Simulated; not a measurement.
**Relaxing CuPt₈Se₁₈**

All numbers below come from DFT PBE, scalar-relativistic, plane waves, PAW. Settings: 420 eV cutoff, 2×2×2 k-mesh, shifted by half a step, Gaussian smearing of 0.01 eV, collinear spin.

What was changed: Cu on a Pt site (Wyckoff letter a), charge +1, atoms relaxed at the host's cell.

Spin-orbit coupling is left out, which matters for the bands and energies of heavy elements. The starting moments were lost, and the run ended without a moment.

In a supercell of 27 atoms the defect feels its periodic images.

Command:

```bash
dft run input.yaml --threads 4 --pin off --max-ram 10240MiB --backend cpu --events-out ev --progress --plain --runs-dir out
```

Input:

```yaml
crystal:
  lattice:
    - [-5.627339259, -3.248945836, 6.5013327979]
    - [5.627339259, -3.248945836, 6.5013327979]
    - [0.0, 6.497891672, 6.5013327979]
  atoms:
    - { symbol: Cu, position: [0.6654762789, -0.0003625555, 0.3332072259], spin: 2.0 }
    - { symbol: Pt, position: [0.6650015397, 0.6646305374, 0.6634483733] }
    - { symbol: Pt, position: [0.3358648806, 0.3355749684, 0.3343447415] }
    - { symbol: Pt, position: [0.9969525078, 0.6646550322, 0.3315615971] }
    - { symbol: Pt, position: [0.333610804, 0.0001225568, 0.6657500883] }
    - { symbol: Pt, position: [0.6678176944, 0.3356188719, 0.002445209] }
    - { symbol: Pt, position: [0.3325487188, 0.6671795662, -0.000906973] }
    - { symbol: Pt, position: [1.0002799977, 0.3330737327, 0.6668305112] }
    - { symbol: Pt, position: [0.9992037628, 0.0001232795, 0.0001737995] }
    - { symbol: Se, position: [0.7073560228, 0.6942714008, 0.3764156825] }
    - { symbol: Se, position: [0.7107508873, 0.374366705, 0.7126790016] }
    - { symbol: Se, position: [0.3875488881, 0.0489775602, 0.3738288662] }
    - { symbol: Se, position: [0.0460635414, 0.374394922, 0.3772918245] }
    - { symbol: Se, position: [0.3751727824, 0.7103328835, 0.7096791657] }
    - { symbol: Se, position: [0.7077925204, 0.0471148068, 0.0561365405] }
    - { symbol: Se, position: [0.3790467766, 0.3780719211, 0.0455786301] }
    - { symbol: Se, position: [0.0442975389, 0.0446284335, 0.7108674573] }
    - { symbol: Se, position: [0.0431169864, 0.7103252196, 0.0417460838] }
    - { symbol: Se, position: [0.6237573271, 0.306939127, 0.2888503519] }
    - { symbol: Se, position: [0.6255455833, 0.9509574463, 0.6132606121] }
    - { symbol: Se, position: [0.2867498638, 0.6258315365, 0.2886339809] }
    - { symbol: Se, position: [0.9453246822, 0.9539099337, 0.2858350651] }
    - { symbol: Se, position: [0.2897131308, 0.2899184114, 0.6241611541] }
    - { symbol: Se, position: [0.6220825804, 0.625877915, 0.9532241507] }
    - { symbol: Se, position: [0.2885212322, 0.9556266388, 0.9550583036] }
    - { symbol: Se, position: [0.9537727577, 0.6221738715, 0.6203244677] }
    - { symbol: Se, position: [0.9576443686, 0.2899151287, 0.9562448322] }
  host:
    lattice:
      - [3.751559506, 0.0, 0.0]
      - [-1.875779753, 3.248945836, 0.0]
      - [0.0, 0.0, 6.5013327979]
    atoms:
      - { symbol: Pt, position: [0.0, 0.0, 0.0] }
      - { symbol: Se, position: [0.6666666667, 0.3333333333, 0.799030752] }
      - { symbol: Se, position: [0.3333333333, 0.6666666667, 0.200969248] }
total_charge: 1
basis:
  ecutwfc: 420
  xc_grid: 2
kpoints:
  mp_grid: { grid: [2, 2, 2], shift: [0.5, 0.5, 0.5] }
hamiltonian:
  xc: pbe
scf:
  occupations: { method: gaussian, width: 0.01 }
output:
  forces: true
  stress: false
  eigenvalues: true
  populations: true
  charged_corrections:
    defect_position: [0.66666667, 0.0, 0.33333333]
    epsilon: [[17.6831, 0.0, 0.0], [0.0, 17.6831, 0.0], [0.0, 0.0, 5.238]]
  write_density: true
  write_potential: true
  elf: true
  volumetric_format: npy
magnetization:
  spin_polarized: true
relax:
  adjacent_minimum: "off"
  f_tol: 0.025
  max_steps: 45
```

F is the free energy.

Steps:

| step | F − F(1) (eV) | largest force component (eV/Å) |
| --- | --- | --- |
| 1 | 0.0000 | 0.478 |
| 2 | -0.0572 | 0.268 |
| 3 | -0.1166 | 0.094 |
| 4 | -0.1395 | 0.007 |
| 5 | -0.1395 | 0.007 |

Relaxed structure:

```cif
data_structure
_symmetry_space_group_name_H-M 'P 1'
_symmetry_Int_Tables_number 1
_cell_length_a 9.1918
_cell_length_b 9.1918
_cell_length_c 9.1918
_cell_angle_alpha 75.499
_cell_angle_beta 75.499
_cell_angle_gamma 75.499
_cell_volume 713.18
loop_
_atom_site_label
_atom_site_type_symbol
_atom_site_fract_x
_atom_site_fract_y
_atom_site_fract_z
_atom_site_occupancy
Cu1 Cu 0.66637 0.00017 0.33284 1
Pt1 Pt 0.66614 0.66678 0.66568 1
Pt2 Pt 0.33350 0.33355 0.33308 1
Pt3 Pt 0.99914 0.66680 0.33265 1
Pt4 Pt 0.33329 0.00015 0.66584 1
Pt5 Pt 0.66653 0.33350 0.00005 1
Pt6 Pt 0.33265 0.66665 0.99914 1
Pt7 Pt 0.00003 0.33367 0.66655 1
Pt8 Pt 0.99937 0.00012 0.99976 1
Se1 Se 0.71125 0.71538 0.37779 1
Se2 Se 0.71102 0.37755 0.71091 1
Se3 Se 0.38208 0.04572 0.37787 1
Se4 Se 0.04437 0.37757 0.37754 1
Se5 Se 0.37605 0.71005 0.71015 1
Se6 Se 0.71138 0.04563 0.04856 1
Se7 Se 0.37652 0.37772 0.04309 1
Se8 Se 0.04418 0.04480 0.71062 1
Se9 Se 0.04368 0.71003 0.04254 1
Se10 Se 0.62145 0.28499 0.28800 1
Se11 Se 0.62122 0.95462 0.61710 1
Se12 Se 0.28823 0.62280 0.28815 1
Se13 Se 0.95063 0.95467 0.28769 1
Se14 Se 0.28899 0.29023 0.62318 1
Se15 Se 0.62167 0.62276 0.95478 1
Se16 Se 0.28851 0.95553 0.95495 1
Se17 Se 0.95615 0.62262 0.62267 1
Se18 Se 0.95662 0.29019 0.95552 1
```

The run converged. The run took 5.2 min on 4 threads of Oxide Virtual Turin-like Processor (Zen 5), on a shared host, peak memory 4.1 GiB.